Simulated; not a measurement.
Runs of the program on SiRu. The structure is cubic, space group Pm-3m (No. 221). The conventional cell has a = 2.916 Å, b = 2.916 Å, c = 2.916 Å, α = 90.00°, β = 90.00°, γ = 90.00°. Around Ru (site symmetry m-3m) lie 8 Si at 2.53 Å. Si (site symmetry m-3m) is surrounded by 8 Ru at 2.53 Å. The cell comes from a database or a generator and needn't be the stable form of this composition.

```csv
task,level,potentials or basis,spin,U,k mesh,cutoff (eV),smearing,hubbard projectors,double counting,driver,delta,atoms under strain,other keys,mesh quality,gap on the mesh (eV),pressure (GPa)
projected density of states,r2SCAN+D3(BJ)+U,SPMS NC,off,Ru d U = 4 eV,9 × 9 × 9,653,tetrahedron,ortho-atomic,fll (the default),-,-,-,-,not flagged,none,-7.1
density of states,RPBE+D3(BJ),built-in PAW,off,-,5 × 5 × 5,420,fermi-dirac 0.01 eV,-,-,chain,-,-,scf.convergence.dr2_threshold = 1e-09; hamiltonian.xc = rpbe,coarse,0.64,-31.2
electric field gradients,r2SCANh,built-in PAW,"SOC, no magnetisation",-,5 × 5 × 5,500,fermi-dirac 0.1 eV,-,-,chain,-,-,-,coarse,0.78,-3.9
projected density of states,r2SCAN+D3(BJ)+U,SPMS NC,off,Ru d U = 4 eV,9 × 9 × 9,653,tetrahedron,ortho-atomic,fll (the default),chain,-,-,-,not flagged,none,-7.1
atomic charges,LDA,JTH PAW LDA,"non-collinear, program default start",-,9 × 9 × 9,1800,tetrahedron,-,-,chain,-,-,crystal.symmetry = detect False,not flagged,none,(a)
```

Alike in all rows: cell as given.

Estimate the missing entries.

(a) -6.0.

Caveats: some runs use coarse meshes; with tetrahedron occupations forces and stress needn't match the slope of the energy (some runs); the meta-GGA runs on potentials made for a GGA (some runs); the potentials were made for another functional, which shifts forces and pressure (some runs); U without spin polarisation on a metal has little footing (some runs); pairwise dispersion overbinds metals, which lowers pressure and volume (some runs); the U is typed as a test and isn't derived for this compound (some runs); the dispersion damping was fitted for another functional or another form of the correction (some runs).

A k mesh can miss the band edges, and rows without SOC leave out spin-orbit coupling on Ru.

A gap of «none» marks a metal or a gap under the smearing width.

Cost: 5 timed runs behind this (inputs of 2 atoms) took 1.2 s to 5.9 min of wall time each (median 5.2 s), on 2 threads of Arm Neoverse V1. The hosts were shared, and the program was a development build.
